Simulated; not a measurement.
Na₂MoO₄: 23Na NMR of the central transition

Cell: a computed structure from the Materials Project (it need not be an observed phase), taken as it stands.

Space group Fd-3m:1 (No. 227); a = 9.0313 Å.

```
site  Wyckoff  site symmetry       x       y       z
  Na      16d           .-3m  0.1250  0.1250  0.6250
  Mo       8a           -43m  0.5000  0.5000  0.0000
   O      32e            .3m  0.8633  0.8633  0.3633
```

One atom of each set is listed; the run and its k-mesh use a cell of 14 atoms with edges of 6.39, 6.39, 6.39 Å.

Computed with an electronic-structure code: DFT, PBE, plane waves and PAW, scalar-relativistic, 420 eV cutoff, Γ-centred 5×5×5 k-points, Fermi–Dirac smearing 0.02 eV.

23Na has I = 3/2 and Q = 104.0 mb (Pyykkö 2018); at 21.1 T its Larmor frequency is ν₀ = 237.8 MHz. Only the quadrupole interaction is simulated: positions count from each site's isotropic chemical shift, and J coupling is left out, as are shift anisotropy and dipolar coupling, which fast spinning averages.

Simulated pattern of one Na site (fast magic-angle spinning, Gaussian broadening 0.08 kHz):

offset (kHz), height and a bar:
```
   -1.726          0 
   -1.686          1 
   -1.645          3 #
   -1.605          5 #
   -1.564          5 ##
   -1.523          5 ##
   -1.483          6 ##
   -1.442          6 ##
   -1.402          6 ##
   -1.361          6 ##
   -1.321          6 ##
   -1.280          6 ##
   -1.240          6 ##
   -1.199          6 ##
   -1.159          7 ##
   -1.118          9 ###
   -1.077         26 ########
   -1.037         65 ###################
   -0.996         77 #######################
   -0.956         61 ##################
   -0.915         50 ###############
   -0.875         44 #############
   -0.834         42 ############
   -0.794         40 ############
   -0.753         39 ############
   -0.713         38 ###########
   -0.672         38 ###########
   -0.631         38 ###########
   -0.591         39 ############
   -0.550         40 ############
   -0.510         41 ############
   -0.469         44 #############
   -0.429         47 ##############
   -0.388         52 ################
   -0.348         61 ##################
   -0.307         80 ########################
   -0.267        100 ##############################
   -0.226         71 #####################
   -0.185         19 ######
   -0.145          2
```

(1) Which |C_Q| and η does the pattern imply?

## Answers

(1) The pattern spans 1.42 kHz before broadening and its centre of gravity is at -0.662 kHz, which fixes P_Q; the places of the horns and steps fix η. That gives P_Q = 2.51 MHz, |C_Q| = 2.51 MHz and η = 0.00. The sign of C_Q can't be read from the pattern.

An axis of threefold or higher order runs through Na, so V_zz lies along it and η is zero.

At this cell the principal stresses reach 5 GPa in size with PBE, which can matter for small gradients. The largest force is 0.3 eV/Å, so the atoms aren't at the calculated equilibrium and relaxing them would move these values.

Cost: a run of the calculation behind this (14 atoms in its input) took 5.8 s on one thread of Intel Xeon 6975P-C (Granite Rapids), with a peak memory of 0.57 GiB. The command was `dft run input.yaml --threads 1 --pin off --max-ram 2560MiB --backend cpu --events-out ev --progress --plain --runs-dir out`. The host was shared, and the program was a development build.
